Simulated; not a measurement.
MnIr:

```xyz
2
Lattice="1.3246 0.7648 4.2399 -1.3246 0.7648 4.2399 0.0000 -1.5295 4.2399" Properties=species:S:1:pos:R:3 pbc="T T T"
Ir    0.0000    0.0000    0.0000
Mn    0.0000    0.0000    6.3598
```

The cell comes from a database or a generator and needn't be the stable form of this composition.

| Quantity | Value |
| --- | --- |
| Program | unnamed code |
| Task | relaxation of cell and atoms |
| Functional | B3LYP |
| Potentials or basis | built-in PAW |
| Cutoff | 420 eV (not typed: the program's choice for these potentials) |
| k mesh | 6 × 6 × 6 |
| Occupations | fermi-dirac, width 0.05 eV |
| Spin | collinear spin, ferromagnetic start |
| Starting moments | [0.6, 4.0] μB |

At the start: volume 12.88 Å³/atom.

Problem. Where does the relaxation end?

Solution. It ends after 9 steps and the volume is 15.21 Å³/atom (+18.0 %); space group R-3m (No. 166, to 0.05 Å); moment 3.99 μB per cell.

Step by step:
```
step  energy change (eV)  largest force (eV/Å)  volume (Å³)
   1              0.0000                0.0000        25.77
   2             -0.4993                0.0000        28.69
   3             -0.5669                0.0000        30.10
   4             -0.5727                0.0000        30.41
   5             -0.5728                0.0000        30.38
   6             -0.5728                0.0000        30.37
   7             -0.5778                0.0000        30.37
   8             -0.5779                0.0000        30.41
   9             -0.5779                0.0000        30.41
```

Final structure:
```
Ir Mn
1.0
     1.43381    0.82781    4.27043
    -1.43381    0.82781    4.27043
     0.00000   -1.65562    4.27043
Ir Mn
1 1
Direct
  0.00000 0.00000 0.00000
  0.50000 0.50000 0.50000
```

Caveat: the k mesh is coarse (spacing up to 0.46 Å⁻¹), so the values aren't converged, least of all with exact exchange; the magnetic or orbital state may not be the lowest; the volume moved by over 15 %; the plane-wave basis is chosen anew once the cell has moved, so the energies of steps on either side of that aren't comparable; the PAW data sets come from PBE, with cores solved anew for the run's functional, which leaves a small shift of forces and pressure.

The B3LYP cell relaxation behind this (2 atoms in its input) took 6.8 min (wall time) on one NVIDIA H100 GPU, with 2 threads of AMD EPYC 7R13 (Zen 3). The host was shared, so the time is rough. The program was a development build.
